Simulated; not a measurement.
# EuGa2: equation of state with PBE

The system is EuGa2.

```xyz
3
Lattice="4.3450 0.0000 0.0000 -2.1725 3.7629 0.0000 0.0000 0.0000 4.5200" Properties=species:S:1:pos:R:3 pbc="T T T"
Eu    0.0000    0.0000    0.0000
Ga    2.1725    1.2543    2.2600
Ga    0.0000    2.5086    2.2600
```

- Program: an electronic-structure code
- Task: equation of state
- Functional: PBE
- Potentials or basis: built-in PAW
- Cutoff: 420 eV
- Density cutoff: 1680 eV
- k mesh: 7 × 7 × 6
- Occupations: fermi-dirac, width 0.05 eV
- Spin: collinear spin, ferromagnetic start
- Starting moments: [7.0, 0.0, 0.0] μB

| Property | Result |
| --- | --- |
| Equilibrium volume | 24.00 Å³/atom |
| Bulk modulus at fixed shape and positions | 50 GPa |
| Pressure derivative of the bulk modulus | 4.8 |

Energy against volume, from the lowest point:
| volume (Å³/atom) | energy (meV/atom) |
| --- | --- |
| 23.156 | 4.86 |
| 23.648 | 0.71 |
| 24.141 | 0.00 |
| 24.634 | 2.34 |
| 25.126 | 7.40 |
| 25.619 | 14.86 |
| 26.112 | 24.46 |

All runs of the series together: 50 s on 2 threads of Arm Neoverse V2, on a shared host.

Caveat: the cell was scaled at fixed shape and fractional positions, which overstates the stiffness of a crystal with free parameters, most of all of layers and chains; without U or exact exchange the f levels are misplaced, which can close gaps and shift moments and volumes. The state reached can hang on the start; a lower one may exist.
